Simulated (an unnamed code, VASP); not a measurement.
## H4C: VASP beside the unnamed code

The input INCAR:

```
SYSTEM = H4C
  ALGO = Fast
  EDIFF = 1E-7
  EDIFFG = -0.01
  ENCUT = 600
  GGA = PE
  IBRION = 2
  ISIF = 3
  ISMEAR = 0
  IVDW = 12
  LASPH = .TRUE.
  LCHARG = .FALSE.
  LREAL = .FALSE.
  LWAVE = .FALSE.
  NELM = 60
  NSW = 100
  PREC = Accurate
  SIGMA = 0.02
```

File KPOINTS:

```
k-points
0
G
  6 6 6
  0 0 0
```

POSCAR

```
H4C
1.0
   -2.4789247500      2.4789247500      2.4789247500
    2.4789247500     -2.4789247500      2.4789247500
    2.4789247500      2.4789247500     -2.4789247500
H C
4 1
Direct
    0.0000000000      0.0000000000      0.7463128600
    0.7463128600      0.0000000000      0.0000000000
    0.0000000000      0.7463128600      0.0000000000
    0.2536871400      0.2536871400      0.2536871400
    0.0000000000      0.0000000000      0.0000000000
```

Input for the unnamed code:

```yaml
crystal:
  lattice:
    - [-2.47892475, 2.47892475, 2.47892475]
    - [2.47892475, -2.47892475, 2.47892475]
    - [2.47892475, 2.47892475, -2.47892475]
  atoms:
    - { symbol: H, position: [0.0, 0.0, 0.74631286] }
    - { symbol: H, position: [0.74631286, 0.0, 0.0] }
    - { symbol: H, position: [0.0, 0.74631286, 0.0] }
    - { symbol: H, position: [0.25368714, 0.25368714, 0.25368714] }
    - { symbol: C, position: [0.0, 0.0, 0.0] }
basis:
  ecutwfc: 420
kpoints:
  mp_grid: { grid: [6, 6, 6] }
hamiltonian:
  xc: pbe
  dispersion: d3bj
scf:
  occupations: { method: gaussian, width: 0.02 }
output:
  forces: true
  stress: true
  eigenvalues: true
relax:
  adjacent_minimum: "off"
  f_tol: 0.01
  max_steps: 80
  cell: { stress_tol: 0.05 }
```

Alike in both runs: task relaxation of cell and atoms; functional PBE; dispersion D3(BJ); k mesh 6 × 6 × 6; occupations gaussian, width 0.02 eV; no spin polarisation.

|  | VASP | unnamed code |
| --- | --- | --- |
| version | VASP 6.6.1 | unnamed code |
| potentials or method | VASP PAW PBE potentials, release 64 (H, C) | scalar-relativistic, plane waves, PAW |
| plane-wave cutoff (eV) | 600 | 420 |
| valence electrons in the cell | 8 | 8 |

The unnamed code gave:

```
gap on the k mesh at the Fermi level, each at its own relaxed structure (eV) : 7.82
relaxed volume (Å³/atom)                                                     : 9.88
relaxed cell length with the largest relative difference (Å)                 : 4.004
energy change over the relaxation (meV/atom)                                 : -4
```

Task: Which values does VASP return?

Result: gap on the k mesh at the Fermi level, each at its own relaxed structure (eV): 7.85; relaxed volume (Å³/atom): 9.56; relaxed cell length with the largest relative difference (Å): 3.960; energy change over the relaxation (meV/atom): -6.

Caveats: the volume moved by over 15 %. Expect the measured gap to be larger: semilocal functionals such as PBE lack the derivative discontinuity.

Cost of the runs:

- unnamed code: 12 s of wall time on 1 thread of an Arm Neoverse V2, started by `dft run input.yaml --threads 1 --pin off --max-ram 2048MiB --backend cpu --events-out ev --progress --plain --runs-dir out`.

Each time is that of a single run on a shared host, so it is rough. The unnamed code's time covers its whole relaxation, of 12 steps. The unnamed code was a development build. These times show the scale of the cost.
